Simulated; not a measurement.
# NbN: energy and pressure over a range of volumes

How stiff is NbN, and at what volume does the pressure vanish? The cell is scaled evenly, atoms carried along, and solved with LAPW, PAW and all-electron datasets made for the crystal.

Computed with an electronic-structure code (DFT PBE, scalar-relativistic, unless a step's input says otherwise).

## (1) The structure to begin with

The structure is hexagonal, space group P-6m2 (No. 187). The conventional cell has a = 2.940 Å, b = 2.940 Å, c = 2.790 Å, α = 90.00°, β = 90.00°, γ = 120.00°. Around Nb (site symmetry -6m2) lie 6 N at 2.20 Å. Around N (site symmetry -6m2) lie 6 Nb at 2.20 Å.

As a file:

```xyz
2
Lattice="2.9400 0.0000 0.0000 -1.4700 2.5461 0.0000 0.0000 0.0000 2.7900" Properties=species:S:1:pos:R:3 pbc="T T T"
Nb    0.0000    0.0000    1.3950
N     1.4700    0.8487    0.0000
```

The geometry is a database entry used as it stands. It may stem from high pressure or temperature, or be incomplete, so it serves as a test cell.

Atoms are numbered in the order of the input: Nb1, N2.

## (2) Volume × 0.9405, LAPW

The input, input.yaml:

```yaml
crystal:
  lattice:
    - [2.8804917159, 0.0, 0.0]
    - [-1.440245858, 2.4945790014, 0.0]
    - [0.0, 0.0, 2.7335297399]
  atoms:
    - { symbol: Nb, position: [0.0, 0.0, 0.5] }
    - { symbol: "N", position: [0.6666666667, 0.3333333333, 0.0] }
kpoints:
  mp_grid: { grid: [16, 16, 15] }
scf:
  occupations: { method: fermi_dirac, width: 0.05 }
hamiltonian:
  xc: pbe
  pseudopotentials: { kind: all_electron, lapw: { basis_error: 0.00025 } }
output:
  forces: true
  stress: true
  eigenvalues: true
```

Log, cut to the lines that bear on the results:

```text
LAPW: plane waves up to 9.971 Å⁻¹, error target 2.5e-4 eV per atom; small_component_spin mean_spin; N in spheres of 0.984 Å, 7 of its electrons in bands, Dirac shells []; Nb in spheres of 1.169 Å, 31 of its electrons in bands, Dirac shells []
[...]
Pseudopotentials: kind: all_electron
Pseudopotential: Nb, LAPW, valence charge 31, Koelling and Harmon's equation, gaussian nucleus
Pseudopotential: N, LAPW, valence charge 7, Koelling and Harmon's equation, gaussian nucleus
Functional definition: PBE
[...]
Crystal: 2 atoms, lattice volume = 19.642 Å³
Basis set: ecut = 378.81101319034593 eV, 327 PW (Γ), exchange–correlation at level 2
Bands: 23, of which v1, the nominal top of the filled ones, is band 19 counted from 1 (18 counted from 0)
Symmetry: 12 space group operations
Space group: P-6m2 (ITA 187), of the structure as read, at distance tolerance 2.7e-5 Å
k-points: 240 of 3840 (time reversal used)
[...]
SCF iter   1: F=—  HF=-105440.614959 eV  |F-HF|=—  |Δ(HF+E_count)|=         —  Δρ=1.64e-1  dr2=5.99e0  ethr=1.58e-2  ⟨swp⟩=2.0  Hψ=36874  notcnv=0
[...]
the basis was enlarged: its passes take 627.4 KiB over the memory plan, 1 of 1 planned eigensolver slots
[...]
SCF iter   7: F=-105437.828041 eV  HF=-105437.828041 eV  |F-HF|=2.07e-9  |Δ(HF+E_count)|=   8.64e-9  Δρ=7.69e-6  dr2=6.42e-9  ethr=6.90e-10  ⟨swp⟩=2.7  Hψ=17234  notcnv=0
[...]
SCF converged after 7 iterations
Free energy (F): -105437.828041 eV
[...]
E sigma→0 (E₀):  -105437.826891 eV
Entropy (-TS):   -0.002300 eV (-1.150 meV/atom)
Fermi energy:    23.497727 eV
[...]
--- Forces (eV/Å), atoms counted from 1 ---
  atom   1  Nb     0.00000000     0.00000000     0.00000000
  atom   2  N      0.00000000    -0.00000000    -0.00000000
[...]
--- Stress (GPa, compression-positive) ---
       35.991889      -0.000000      -0.000000
       -0.000000      35.991889       0.000000
       -0.000000       0.000000      59.873205
  P = ⅓ Tr σ = 43.9523 GPa (439.523 kbar)
--- Band table (eV; the first three rows and the last of 240) ---
  k-point 0: bands = ["-411.9420", "-353.9257", "-319.8296", "-319.8230", "-319.8230", "-169.4237", "-169.4237", "-169.4034", "-169.4034", "-169.3957", "-32.0201", "-7.5527", "-7.4259", "-7.4259", "6.0786", "18.4549", "18.4549", "19.0555", "21.0537", "27.1219", "27.1219", "27.1771", "27.3337"]
[...]
```

Wall time 82 s (1 thread, shared host).

Read from it: pressure 43.95 GPa; no gap.

## (3) Volume × 0.9405, PAW

input.yaml, as its differences from that of step 2:

```diff
@@ -14,3 +14,3 @@
   xc: pbe
-  pseudopotentials: { kind: all_electron, lapw: { basis_error: 0.00025 } }
+  pseudopotentials: { kind: paw }
 output:
@@ -19 +19,2 @@
   eigenvalues: true
+  efg: { contact_densities: true }
```

Log, cut to the lines that bear on the results:

```text
Nb: output.efg is read without spin–orbit coupling, which moves field gradients at and beside such atoms by some per cent and up to a factor of two; PAW files take it under magnetization.noncollinear and magnetization.spin_orbit
[...]
Pseudopotentials: kind: paw
Pseudopotential: Nb, paw, valence charge 13, recommended cutoff 420 eV (normal)
Pseudopotential: N, paw, valence charge 5, recommended cutoff 420 eV (normal)
[... 1 set-up line as earlier in the session ...]
[...]
Crystal: 2 atoms, lattice volume = 19.642 Å³
Basis set: ecut = 420 eV, 405 PW (Γ), exchange–correlation on 40×40×40 points (8 copies of the dense FFT grid, shifted against one another)
Bands: 13, of which v1, the nominal top of the filled ones, is band 9 counted from 1 (8 counted from 0)
[... 2 set-up lines as earlier in the session ...]
[...]
Fermi energy:    21.467138 eV
[...]
--- Forces (eV/Å), atoms counted from 1 ---
  atom   1  Nb     0.00000000    -0.00000000     0.00000000
  atom   2  N      0.00000000    -0.00000000     0.00000000
[...]
--- Stress (GPa, compression-positive) ---
       35.945526      -0.000000      -0.000000
       -0.000000      35.945526      -0.000000
       -0.000000      -0.000000      59.840713
  P = ⅓ Tr σ = 43.9106 GPa (439.106 kbar)
--- PAW observables at the nuclei: V_zz in 10²¹ V/m², potentials from the cell's mean, atoms counted from 1 ---
  atom   1  Nb V_zz =    -1.016049   η = 0.0000   by run symmetry: allowed
            electrostatic potential = -6147.988613 V   contact ρ = 540911.204981 e/Å³
  atom   2  N  V_zz =    -0.551095   η = 0.0000   by run symmetry: allowed
            electrostatic potential = -527.908830 V   contact ρ = 1414.560924 e/Å³
--- Band table (eV; the first three rows and the last of 240) ---
  k-point 0: bands = ["-34.0484", "-9.5846", "-9.4563", "-9.4563", "4.0454", "16.4205", "16.4205", "17.0254", "19.0196", "25.0869", "25.0869", "25.1411", "25.2985"]
[...]
```

Run time: 8.1 s. Hardware: 1 thread, shared host.

In short: pressure 43.91 GPa; no gap; Vzz Nb1 -1.02 (η = 0.00), N2 -0.55 (η = 0.00) (10²¹ V/m²).

## (4) Volume × 0.9405, crystal datasets

input.yaml, as its differences from that of step 3:

```diff
@@ -14,3 +14,3 @@
   xc: pbe
-  pseudopotentials: { kind: paw }
+  pseudopotentials: { kind: all_electron, datasets: crystal }
 output:
```

Log, cut to the lines that bear on the results:

```text
[...]
band count auto-derived: 15 (N_el = 18.0; filled up to band 9; 13 by the electrons, moments and atoms)
Nb: output.efg is read without spin–orbit coupling, which moves field gradients at and beside such atoms by some per cent and up to a factor of two; PAW files take it under magnetization.noncollinear and magnetization.spin_orbit
[...]
[... 1 set-up line as earlier in the session ...]
Pseudopotential: Nb, paw, valence charge 13, recommended cutoff 380 eV (normal), Koelling and Harmon's equation, gaussian nucleus
Pseudopotential: N, paw, valence charge 5, recommended cutoff 380 eV (normal), Koelling and Harmon's equation, gaussian nucleus
[... 1 set-up line as earlier in the session ...]
[...]
Crystal: 2 atoms, lattice volume = 19.642 Å³
Basis set: ecut = 380 eV, 327 PW (Γ), exchange–correlation on 40×40×36 points (8 copies of the dense FFT grid, shifted against one another)
[...]
--- Forces (eV/Å), atoms counted from 1 ---
  atom   1  Nb     0.00000000     0.00000000     0.00000000
  atom   2  N      0.00000000    -0.00000000    -0.00000000
[...]
--- Stress (GPa, compression-positive) ---
       35.994756      -0.000000      -0.000000
        0.000000      35.994756       0.000000
       -0.000000       0.000000      59.878319
  P = ⅓ Tr σ = 43.9559 GPa (439.559 kbar)
--- PAW observables at the nuclei: V_zz in 10²¹ V/m², potentials from the cell's mean, atoms counted from 1 ---
  atom   1  Nb V_zz =    -1.144482   η = 0.0000   by run symmetry: allowed
            electrostatic potential = -6147.964129 V   contact ρ = 540970.934767 e/Å³
  atom   2  N  V_zz =    -0.554810   η = 0.0000   by run symmetry: allowed
            electrostatic potential = -527.930774 V   contact ρ = 1414.823471 e/Å³
--- Band table (eV; the first three rows and the last of 240) ---
  k-point 0: bands = ["-32.0199", "-7.5525", "-7.4258", "-7.4258", "6.0787", "18.4550", "18.4550", "19.0556", "21.0539", "27.1220", "27.1220", "27.1772", "27.3338"]
[...]
```

It took 39 s on 1 thread, shared host.

Result: pressure 43.96 GPa; no gap; Vzz Nb1 -1.14 (η = 0.00), N2 -0.55 (η = 0.00) (10²¹ V/m²).

## (5) Volume × 0.98, LAPW

The input, input.yaml:

```yaml
crystal:
  lattice:
    - [2.9202658459, 0.0, 0.0]
    - [-1.4601329229, 2.5290244084, 0.0]
    - [0.0, 0.0, 2.7712746036]
  atoms:
    - { symbol: Nb, position: [0.0, 0.0, 0.5] }
    - { symbol: "N", position: [0.6666666667, 0.3333333333, 0.0] }
kpoints:
  mp_grid: { grid: [16, 16, 15] }
scf:
  occupations: { method: fermi_dirac, width: 0.05 }
hamiltonian:
  xc: pbe
  pseudopotentials: { kind: all_electron, lapw: { basis_error: 0.00025 } }
output:
  forces: true
  stress: true
  eigenvalues: true
```

Log, cut to the lines that bear on the results:

```text
LAPW: plane waves up to 9.839 Å⁻¹, error target 2.5e-4 eV per atom; small_component_spin mean_spin; N in spheres of 0.997 Å, 7 of its electrons in bands, Dirac shells []; Nb in spheres of 1.185 Å, 31 of its electrons in bands, Dirac shells []
[...]
[... 4 set-up lines as earlier in the session ...]
[...]
Crystal: 2 atoms, lattice volume = 20.467 Å³
Basis set: ecut = 368.84926855633404 eV, 327 PW (Γ), exchange–correlation at level 2
Bands: 23, of which v1, the nominal top of the filled ones, is band 19 counted from 1 (18 counted from 0)
[... 2 set-up lines as earlier in the session ...]
[...]
the basis was enlarged: its passes take 627.4 KiB over the memory plan, 1 of 1 planned eigensolver slots
[...]
SCF iter   7: F=-105438.004894 eV  HF=-105438.004894 eV  |F-HF|=4.32e-9  |Δ(HF+E_count)|=   9.60e-9  Δρ=8.35e-6  dr2=1.09e-8  ethr=8.69e-10  ⟨swp⟩=2.6  Hψ=17136  notcnv=0
[...]
SCF converged after 7 iterations
Free energy (F): -105438.004894 eV
[...]
E sigma→0 (E₀):  -105438.003760 eV
Entropy (-TS):   -0.002269 eV (-1.134 meV/atom)
Fermi energy:    22.417291 eV
[...]
--- Forces (eV/Å), atoms counted from 1 ---
  atom   1  Nb    -0.00000000     0.00000000     0.00000000
  atom   2  N     -0.00000000     0.00000000     0.00000000
[...]
--- Stress (GPa, compression-positive) ---
       18.623368       0.000000       0.000000
       -0.000000      18.623368       0.000000
        0.000000       0.000000      38.838671
  P = ⅓ Tr σ = 25.3618 GPa (253.618 kbar)
--- Band table (eV; the first three rows and the last of 240) ---
[... band rows left out ...]
[...]
```

Wall time 81 s (1 thread, shared host).

This run gives: pressure 25.36 GPa; no gap.

## (6) Volume × 0.98, PAW

input.yaml, as its differences from that of step 5:

```diff
@@ -14,3 +14,3 @@
   xc: pbe
-  pseudopotentials: { kind: all_electron, lapw: { basis_error: 0.00025 } }
+  pseudopotentials: { kind: paw }
 output:
@@ -19 +19,2 @@
   eigenvalues: true
+  efg: { contact_densities: true }
```

Log, cut to the lines that bear on the results:

```text
Nb: output.efg is read without spin–orbit coupling, which moves field gradients at and beside such atoms by some per cent and up to a factor of two; PAW files take it under magnetization.noncollinear and magnetization.spin_orbit
[...]
[... 4 set-up lines as earlier in the session ...]
[...]
Crystal: 2 atoms, lattice volume = 20.467 Å³
Basis set: ecut = 420 eV, 405 PW (Γ), exchange–correlation on 40×40×40 points (8 copies of the dense FFT grid, shifted against one another)
Bands: 13, of which v1, the nominal top of the filled ones, is band 9 counted from 1 (8 counted from 0)
[... 2 set-up lines as earlier in the session ...]
[...]
--- Forces (eV/Å), atoms counted from 1 ---
  atom   1  Nb    -0.00000000     0.00000000     0.00000000
  atom   2  N      0.00000000     0.00000000     0.00000000
[...]
--- Stress (GPa, compression-positive) ---
       18.581857       0.000000       0.000000
        0.000000      18.581857       0.000000
        0.000000       0.000000      38.806664
  P = ⅓ Tr σ = 25.3235 GPa (253.235 kbar)
--- PAW observables at the nuclei: V_zz in 10²¹ V/m², potentials from the cell's mean, atoms counted from 1 ---
  atom   1  Nb V_zz =    -0.535610   η = 0.0000   by run symmetry: allowed
            electrostatic potential = -6146.694937 V   contact ρ = 540909.850621 e/Å³
  atom   2  N  V_zz =    -0.541444   η = 0.0000   by run symmetry: allowed
            electrostatic potential = -526.801853 V   contact ρ = 1414.630948 e/Å³
--- Band table (eV; the first three rows and the last of 240) ---
  k-point 0: bands = ["-35.0535", "-10.6441", "-10.5272", "-10.5272", "3.3373", "15.6677", "15.6677", "16.2783", "18.1025", "23.9167", "23.9167", "23.9404", "24.1468"]
[...]
```

Wall time 10 s (1 thread, shared host).

Result: pressure 25.32 GPa; no gap; Vzz Nb1 -0.54 (η = 0.00), N2 -0.54 (η = 0.00) (10²¹ V/m²).

[end of part 1 of 2]
